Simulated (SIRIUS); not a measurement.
Runs of SIRIUS 7.10.0 on YN. The typed cell holds 2 atoms: a = 3.745 Å, b = 3.745 Å, c = 3.745 Å, α = 60.00°, β = 60.00°, γ = 60.00°. The cell comes from a database or a generator and needn't be the stable form of this composition.

```csv
potentials or basis,cell,k mesh,cutoff (eV),radial cutoff for the potentials' integrals,gap on the mesh (eV),pressure (GPa),largest force (eV/Å)
JTH 2.0 PBE (PAW),atom 2 moved 0.45 Å,5 × 5 × 5,686,-,1.82,8.8,4.51
PseudoDojo 0.4.1 PBE standard (scalar relativistic),"atoms moved at random, drawn with an rms of 0.05 Å",9 × 9 × 9,1152,6.5 bohr,1.74,8.9,4.65
PseudoDojo 0.5 PBE standard (scalar relativistic),atom 2 moved 0.45 Å,5 × 5 × 5,1152,6.5 bohr,1.83,9.0,(a)
SG15 1.2 PBE (norm-conserving),atom 2 moved 0.45 Å,5 × 5 × 5,1152,6.5 bohr,1.83,9.1,(b)
SSSP 1.3.0 PBE efficiency,atom 2 moved 0.45 Å,5 × 5 × 5,828,-,1.82,8.7,4.50
```

Alike in all rows: task single point; level PBE; no spin polarisation; smearing fermi-dirac 0.05 eV.

Fill in the values left out.

(a) 4.54; (b) 4.57.

Caveats: an odd mesh through Γ misses points on the zone boundary, where band edges often lie; forces of over 1 eV/Å show positions far from the minimum, so gaps and moduli don't describe the material at rest (some runs).

A k mesh can miss the band edges, and the runs leave out spin-orbit coupling on Y.

Timing: 5 timed runs behind this (PBE single point; inputs of 2 atoms) took 47 s to 6.1 min of wall time each (median 67 s), on one thread of Arm Neoverse V2. The hosts were shared with other jobs.
